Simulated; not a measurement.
**RbLiS: settings compared**

Launch command:

```bash
dft run input.yaml --threads 1 --pin off --max-ram 2560MiB --backend cpu --events-out ev --progress --plain --runs-dir out
```

input.yaml:

```yaml
crystal:
  lattice:
    - [4.387247, 0.0, 0.0]
    - [0.0, 4.387247, 0.0]
    - [0.0, 0.0, 7.194728]
  atoms:
    - { symbol: Li, position: [0.0, 0.0, 0.0] }
    - { symbol: Li, position: [0.5, 0.5, 0.0] }
    - { symbol: S, position: [0.0, 0.5, 0.1798] }
    - { symbol: S, position: [0.5, 0.0, 0.8202] }
    - { symbol: Rb, position: [0.0, 0.5, 0.6576] }
    - { symbol: Rb, position: [0.5, 0.0, 0.3424] }
  symmetry: { tolerance: 0.0003 }
kpoints:
  mp_grid: { grid: [4, 4, 3], shift: [0, 0, 0] }
magnetization:
  spin_polarized: false
scf:
  occupations: { method: cold, width: 0.1346 }
hamiltonian:
  pseudopotentials: { kind: paw }
  xc: pbe
basis:
  ecutwfc: 420
output:
  forces: true
  stress: true
  eigenvalues: true
```

Origin of the cell: a database entry, scaled a little.

Output of this run (shortened):

```
SCF iter   1: F=—  HF=-8755.360622 eV  Δρ=4.67e-4  dr2=2.33e-4
SCF iter   2: F=—  HF=-8755.360352 eV  S|Δr|=    0.00e0  Δρ=4.31e-4  dr2=5.22e-4
SCF iter   3: F=—  HF=-8755.360298 eV  S|Δr|=    0.00e0  Δρ=2.18e-4  dr2=1.12e-4
SCF iter   4: F=—  HF=-8755.360331 eV  S|Δr|=    0.00e0  Δρ=5.89e-5  dr2=4.72e-6
SCF iter   5: F=—  HF=-8755.360556 eV  S|Δr|=    0.00e0  Δρ=3.39e-5  dr2=2.23e-6
SCF iter   6: F=—  HF=-8755.360555 eV  S|Δr|=    0.00e0  Δρ=9.26e-6  dr2=1.81e-7
SCF iter   7: F=-8755.360555 eV  HF=-8755.360555 eV  S|Δr|=    0.00e0  Δρ=2.00e-6  dr2=9.10e-9
SCF 1 converged in 7 iterations: F = -8755.360555 eV  dr2 = 9.10e-9
SCF converged after 7 iterations
Stability not checked: this state was not tested for a lower state beside it, because cold or Methfessel-Paxton smearing, or corrected tetrahedra, fill the levels in a way that the test cannot read (fill_not_monotonic; […]
Free energy (F): -8755.360555 eV
Harris-Foulkes:  -8755.360555 eV  (|F-HF|=6.15e-9)
Internal energy: -8755.360555 eV  (E = F + TS)
E sigma→0 (E₀):  -8755.360555 eV
Fermi energy:    5.872000 eV
--- Per-component energies (eV) ---
  E_band       = -304.082968
  E_kinetic    = 647.108926
  E_local      = -1437.483759  (includes V_loc(G=0)·N_el)
  E_nonlocal   = 336.672852
  E_hartree    = 370.318525
  E_xc         = -480.892362
  E_vxc        = -481.723893  (∫ρ·V_xc dr)
  E_paw        = -6478.720077  (= ΣΔE_a)
  E_vpaw       = -109.292489  (= ΣTr[D̂ρ^β])
  E_aug_tail   = 0.000025  (compensation charges beyond the density's cutoff)
  E_ewald      = -1712.364686
  E_smearing   = 0.000000  (= −TS)
  Σ components = -8755.360555   (vs F -8755.360555, Δ=0.00e0)
--- Forces (eV/Å), atoms counted from 1 ---
  atom   1  Li     0.000000     0.000000     0.000000
  atom   2  Li     0.000000     0.000000     0.000000
  atom   3  S      0.000000     0.000000    -0.128597
  atom   4  S      0.000000     0.000000     0.128597
  atom   5  Rb     0.000000     0.000000     0.009064
  atom   6  Rb     0.000000     0.000000    -0.009064
  max |Σ_I F_I| component: 1.73e-18 eV/Å
--- Stress (GPa, compression-positive) ---
        0.984665       0.000000       0.000000
        0.000000       0.984665       0.000000
        0.000000       0.000000       1.159618
  P = ⅓ Tr σ = 1.0430 GPa (10.430 kbar)
```

The same input was run again with these changes:

1. `scf.occupations.width` 0.1346 → default; `scf.occupations.method` cold → tetrahedron; `basis.xc_grid` default → 4
2. `kpoints.mp_grid.grid` [4, 4, 3] → [3, 3, 2]; `hamiltonian.xc` pbe → r2scan
3. `scf.mixing.algorithm` default → broyden; `scf.mixing.beta` default → 0.9
4. `basis.ecutwfc` 420 → "40.4 Ry"; `hamiltonian.xc` pbe → pbesol

```csv
run,end,SCF iterations,P (GPa),max force component (eV/Å),moment (μB),ΔE(σ→0) (meV/atom)
base,converged,7,1.04,0.129,–,0
1,converged,7,1.04,0.129,–,0.00
2,converged,7,0.59,0.140,–,–
3,converged,6,1.04,0.129,–,0.00
4,converged,7,-0.41,0.095,–,–
```

Energies are compared only where functional, datasets, charge and starting cell are the same.

Not properties of the system: run 2 (too coarse or loose: `kpoints.mp_grid.grid` = [3, 3, 2]).

Run 1: forces and stress under tetrahedra may miss the slope of the energy.
Run 2: the cutoff lies below the datasets' advice.

The base run took 2.7 s on 1 thread of Intel(R) Xeon(R) CPU @ 2.80GHz (Skylake/Cascade Lake), with other jobs on the host, peak memory 0.42 GiB, from the program's own first density.
